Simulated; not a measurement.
SiO₂: opening a crack plane

SiO₂, P6_422, a = 5.105 Å, c = 5.585 Å. This isn't the usual stable structure of the compound. The program: PBE, PAW, 420 eV, Γ-centred 5×5×2 mesh on 18 atoms, Gaussian smearing 0.05 eV; no spin polarisation. One cut on (001) per cell of 18 atoms is opened rigidly by x, between planes of O and Si that stand 0.93 Å apart; y is the energy per area (22.573 Å², 1 eV/Å² = 16.02 J/m²).

```
x (Å) y (J/m²)
 0.00     0.000
 0.25     0.544
 0.50     1.824
 0.75     3.355
 1.00         ?
 1.50     6.376
 2.00     6.813
 3.00     7.033
 4.50     7.109
 6.00     7.138
```

Problem. Fit the universal binding curve y = W[1 − (1 + x/l) e^(−x/l)] to the other rows, give the peak stress, and predict the missing value.

Solution. Least squares gives W = 7.22 J/m² and l = 0.467 Å. The stress dy/dx peaks at x = l with W/(e l) = 56.9 GPa, for rigid faces. At x = 1.00: x/l = 2.141, y = 4.555 J/m². The run gave 4.792 J/m², so the fit is 0.237 J/m² too low, within twice the rms miss on the fitted rows (0.195 J/m²).

Cost: 12 runs of about 9 core-minutes in all, on AMD EPYC 7B13 (Zen 3) (shared hosts).